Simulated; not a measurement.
# SiC with vanadium replacing C: field gradients at two levels of theory

Cell: a supercell of SiC (wurtzite type, P6_3mc) built from a structure deposited in the COD, with the ions relaxed around the defect (PBE).

```
Si V C
1.0
     6.15200    0.00000    0.00000
    -3.07600    5.32779    0.00000
     0.00000    0.00000   10.09600
Si V C
16 1 15
Direct
  0.10209 0.30102 0.97022
  0.17220 0.33627 0.50455
  0.15567 0.82793 0.00892
  0.16439 0.83234 0.51338
  0.65154 0.33015 0.00256
  0.67441 0.33430 0.50251
  0.65148 0.82166 0.00257
  0.67444 0.84047 0.50255
  0.33613 0.14580 0.27376
  0.32892 0.16608 0.75409
  0.33636 0.69085 0.27383
  0.32892 0.66311 0.75411
  0.88573 0.19313 0.23680
  0.81628 0.15832 0.74472
  0.82880 0.66459 0.25641
  0.82923 0.66479 0.75512
  0.35811 0.42929 0.13354
  0.15843 0.32937 0.69335
  0.15934 0.82978 0.19664
  0.16172 0.83100 0.69834
  0.66794 0.33074 0.19028
  0.66214 0.33508 0.68928
  0.66814 0.83780 0.19029
  0.66218 0.82741 0.68930
  0.33757 0.16120 0.45484
  0.31259 0.16068 0.94319
  0.33765 0.67671 0.45488
  0.31243 0.65192 0.94319
  0.84718 0.17380 0.43572
  0.77873 0.13949 0.92679
  0.83448 0.66740 0.44300
  0.82658 0.66347 0.94127
```

Sites (sets of like atoms) are named by element and the number of their first atom in this list.

First run. Computed with an electronic-structure code: DFT, PBE, plane waves and PAW, scalar-relativistic, collinear spin, 420 eV cutoff, Γ-centred 4×4×2 k-points, Fermi–Dirac smearing 0.01 eV. Start moments as typed (μB): 1 on each V, none on the rest.

```json
{"site": "Si2", "atom": "2", "V_zz (10²¹ V/m²)": "1.53", "η": "0.60", "m (μB)": "0.00"}
{"site": "Si4", "atom": "4", "V_zz (10²¹ V/m²)": "-0.27", "η": "0.81", "m (μB)": "0.00"}
{"site": "Si5", "atom": "5", "V_zz (10²¹ V/m²)": "1.04", "η": "0.94", "m (μB)": "0.00"}
{"site": "Si6", "atom": "6", "V_zz (10²¹ V/m²)": "0.94", "η": "0.56", "m (μB)": "0.00"}
{"site": "Si7", "atom": "7", "V_zz (10²¹ V/m²)": "1.05", "η": "0.94", "m (μB)": "0.00"}
{"site": "Si8", "atom": "8", "V_zz (10²¹ V/m²)": "0.94", "η": "0.57", "m (μB)": "0.00"}
{"site": "Si9", "atom": "9", "V_zz (10²¹ V/m²)": "5.03", "η": "0.80", "m (μB)": "0.00"}
{"site": "Si13", "atom": "13", "V_zz (10²¹ V/m²)": "-2.10", "η": "0.19", "m (μB)": "-0.01"}
{"site": "Si14", "atom": "14", "V_zz (10²¹ V/m²)": "-1.64", "η": "0.73", "m (μB)": "0.00"}
{"site": "Si15", "atom": "15", "V_zz (10²¹ V/m²)": "0.15", "η": "0.91", "m (μB)": "0.00"}
{"site": "V", "atom": "17", "V_zz (10²¹ V/m²)": "-5.04", "η": "0.23", "m (μB)": "0.59"}
{"site": "C19", "atom": "19", "V_zz (10²¹ V/m²)": "0.98", "η": "0.44", "m (μB)": "0.02"}
{"site": "C26", "atom": "26", "V_zz (10²¹ V/m²)": "0.61", "η": "0.66", "m (μB)": "0.00"}
{"site": "C28", "atom": "28", "V_zz (10²¹ V/m²)": "0.61", "η": "0.65", "m (μB)": "0.00"}
```

Second run. The same atoms and settings, except that the functional is r2SCAN and the cutoff is 500 eV.

Task: Given the first result, estimate the second.

Result: 

```
site  atom   V_zz     η  change of V_zz  m (μB)
 Si2     2   1.60  0.57           +0.07    0.00
 Si4     4  -0.27  0.63            0.00    0.00
 Si5     5  -1.05  0.97               –    0.00
 Si6     6   0.99  0.53           +0.05    0.00
 Si7     7  -1.06  0.97               –    0.00
 Si8     8   0.98  0.55           +0.04    0.00
 Si9     9   5.03  0.82            0.00    0.00
Si13    13  -2.18  0.13           -0.08   -0.01
Si14    14  -1.66  0.77           -0.02    0.00
Si15    15   0.12  0.53           -0.03    0.00
   V    17  -5.06  0.22           -0.02    0.66
 C19    19   1.03  0.48           +0.05    0.02
 C26    26   0.57  0.72           -0.04    0.00
 C28    28   0.57  0.71           -0.04    0.00
```

The largest change of V_zz along a kept axis is on Si13, from -2.10 to -2.18. The whole tensor moves most on V, by 0.29 along its most changed direction. In per cent, |V_zz| changes by 0 to +5 on Si, +1 on V, -6 to +6 on C (all sites that start above 0.5, bar those whose gradient vanishes or changes sign or whose main axis turns by over 40°). Where |V_zz| stays above 0.1 and the axes keep their order, η moves most on Si15, from 0.91 to 0.53. On Si7, Si5 the largest principal value lies along another axis in the second run, so the two V_zz can't be compared directly. The table leaves out 15 of the 29 sites, with |V_zz| up to 6.69; their tensors move by 0.05 at most along any direction. The statements above cover all sites. The absolute magnetisation of the cell goes from 1.2 to 1.3 μB.

The defect repeats with the cell of 32 atoms, so it feels its images: sites between two images don't show the values beside a lone defect, and zeros or small values of η there can come from the images' arrangement. C and Si carry a gradient in the pure host already, so the values there aren't the defect's effect alone.
For the first run: The centre was started off its lattice site, so that it could distort. The gap on the mesh is only 0.19 eV, so the electronic state itself may be unsound. With a gap of 0.2 eV on this mesh, small gradients can still move by 0.1 × 10²¹ V/m² or more as the k-mesh gets denser. The cell keeps the host's lattice, and with the defect in it the PBE pressure is 9 GPa.
For the second run: The program didn't check the stability of this electronic state in full, so a lower one may lie near. With a gap of 0.5 eV on this mesh, small gradients can still move by 0.1 × 10²¹ V/m² or more as the k-mesh gets denser. The cell keeps the host's lattice, and with the defect in it the r2SCAN pressure is 6 GPa.

Time and hardware: of two timed runs behind this (inputs of 32 atoms), the shorter took 2.8 min of wall time and the longer 8.8 min, on 4 threads of Arm Neoverse V1. Launch command: `dft run input.yaml --threads 4 --pin off --max-ram 8192MiB --backend cpu --events-out ev --progress --plain --runs-dir out`. The machines were shared with other jobs. The program was a development build.
